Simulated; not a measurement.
**PtRh: a faulty run and its cure**

Someone meant to compute PtRh with PBE, plane waves and PAW and wrote this input.

```yaml
crystal:
  lattice:
    - [1.370260657, 0.7911203592, 4.4762400203]
    - [-1.370260657, 0.7911203592, 4.4762400203]
    - [0.0, -1.5822407183, 4.4762400203]
  atoms:
    - { symbol: Rh, position: [0.5, 0.5, 0.5] }
    - { symbol: Pt, position: [0.0, 0.0, 0.0] }
basis:
  ecutwfc: 420
kpoints:
  mp_grid: { grid: [18, 18, 18] }
hamiltonian:
  xc: pbe
scf:
  occupations: { method: fixed }
output:
  forces: true
  stress: true
  eigenvalues: true
```

The program printed:

```text
Error: inconsistent input (scf.occupations.method, magnetization): a σ = 0 step fill (method: fixed, or a smearing width below the step floor) cannot realise an odd electron count (35) without a locked total moment — the per-k integer fill puts the same N_el/2 bands in each spin channel …
```

Problem. Why did this happen?

Solution. The fault is fixed occupations on a metal. Without a lock, fixed occupations put as many bands into one spin channel as into the other, which a net moment or an odd electron count rules out, and in a metal no fixed count holds at every k-point. The cure is a smearing.

The change to the input:

```diff
 scf:
-  occupations: { method: fixed }
+  occupations: { method: gaussian, width: 0.1 }
```

The mended run converges, with a pressure of 5.27 GPa, no gap.